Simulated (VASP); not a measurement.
Wanted: the native input for a VASP 6.6.1 run.

```yaml
Task: single point
Functional: PBEsol
Potentials_or_basis: VASP PAW PBE potentials, release 64 (Pd, Au)
Cutoff: 520 eV
k_mesh: 5 × 5 × 5
Occupations: fermi-dirac, width 0.1 eV
Spin: no spin polarisation
Dipole_correction: no
Further_INCAR_settings: ALGO = Fast; EDIFF = 1e-07; NBANDS = 28
```

The structure of Pd3Au lies in POSCAR:

```
Pd3Au
1.0
    3.9676780900      0.0000000000      0.0000000000
    0.0000000000      3.9676780900      0.0000000000
    0.0000000000      0.0000000000      3.9676780900
Pd Au
3 1
Direct
    0.5000000000      0.5000000000      0.0000000000
    0.5000000000      0.0000000000      0.5000000000
    0.0000000000      0.5000000000      0.5000000000
    0.0000000000      0.0000000000      0.0000000000
```

The cell comes from a database or a generator and needn't be the stable form of this composition.

The input as run:

INCAR

```
SYSTEM = Pd3Au
PREC     = Accurate       ! precision mode
ENCUT    = 520            ! plane-wave cutoff, eV
EDIFF    = 1E-7           ! SCF threshold, eV
ISMEAR   = -1             ! smearing method
SIGMA    = 0.1            ! smearing width, eV
LREAL    = .False.        ! projectors in reciprocal space
LASPH    = .True.         ! aspherical terms in the spheres
NELM     = 60             ! most SCF steps
ALGO     = Fast           ! electronic algorithm
ISIF     = 2              ! what is computed and relaxed
LWAVE    = .False.        ! write WAVECAR
LCHARG   = .True.         ! write CHGCAR
GGA      = PS             ! functional
LELF     = .True.         ! ELF
LVHAR    = .True.       
NBANDS   = 28             ! bands
```

KPOINTS

```
Automatic mesh
0
Gamma
  5 5 5
  0 0 0
```

Potentials or basis: VASP PAW PBE potentials, release 64 (Pd, Au).

Command:

```sh
$ cat potpaw_PBE.64/Pd/POTCAR potpaw_PBE.64/Au/POTCAR > POTCAR
$ mpirun -np 1 vasp_std > vasp.out
```

It gave:

```yaml
Pressure: -5.7 GPa
Band_gap_on_the_k_mesh: none (metal or under the smearing width)
```

Caveat: the PAW data sets were made with another functional, which shifts forces and pressure a little.

Wall time 22 s on 1 thread of AMD EPYC 7R13 Processor (Zen 3) (shared host), peak memory 0.14 GiB.
